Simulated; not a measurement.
The bulk modulus of TiO from a series of volumes

Reference cell: a COD entry whose atoms were relaxed with PBE, the cell held.

Space group C2/m (No. 12); a = 9.3400, b = 4.1420, c = 5.8550 Å, β = 107.53°.

| site | Wyckoff | site symmetry | x | y | z |
| --- | --- | --- | --- | --- | --- |
| Ti1 | 2c | 2/m | 0.0000 | 0.0000 | 0.5000 |
| Ti2 | 4i | m | 0.3384 | 0.0000 | 0.1740 |
| Ti4 | 4i | m | 0.3514 | 0.0000 | 0.6751 |
| O6 | 4i | m | 0.1716 | 0.0000 | 0.3445 |
| O8 | 4i | m | 0.1730 | 0.0000 | 0.8313 |
| O10 | 2b | 2/m | 0.5000 | 0.0000 | 0.0000 |

One atom of each set is listed; the run and its k-mesh use a cell of 10 atoms with edges of 5.11, 5.11, 5.85 Å.

Computed with an electronic-structure code: DFT, PBE, plane waves and PAW, scalar-relativistic, collinear spin, 420 eV cutoff, Γ-centred 10×10×7 k-points, Fermi–Dirac smearing 0.05 eV. Start moments as typed (μB): 2 on each Ti, none on the rest.

The cell is scaled uniformly, and the ions relax again at each size.

```
V/V₀  pressure (GPa)
0.94            14.7
0.96             9.7
0.98               ?
1.00             0.9
1.02            -2.9
1.04            -6.3
1.06            -9.4
```

**Question.** Estimate the row at V/V₀ = 0.98, the equilibrium volume and the bulk modulus.

**Answer.** pressure (GPa): 5.0. Worked: a parabola in ln(V/V₀) through the other 6 rows gives 5.0 GPa there. It crosses zero pressure at V/V₀ = 1.004, the equilibrium volume of this functional, where the bulk modulus is B = −dP/d ln V = 196 GPa. The shape of the cell is held, so in this non-cubic crystal both values are those of uniform scaling, and B is an upper bound to the hydrostatic one.

The start moments die out, and the run ends without spin.

Time and hardware: 7 timed runs behind this (inputs of 10 atoms) took 98 s to 2.3 min of wall time each (median 1.9 min), on 4 threads of Intel Xeon 6975P-C (Granite Rapids). Launch command: `dft run input.yaml --threads 4 --pin off --max-ram 8192MiB --backend cpu --events-out ev --progress --plain --runs-dir out`. The hosts were shared with other jobs. The program was a development build.
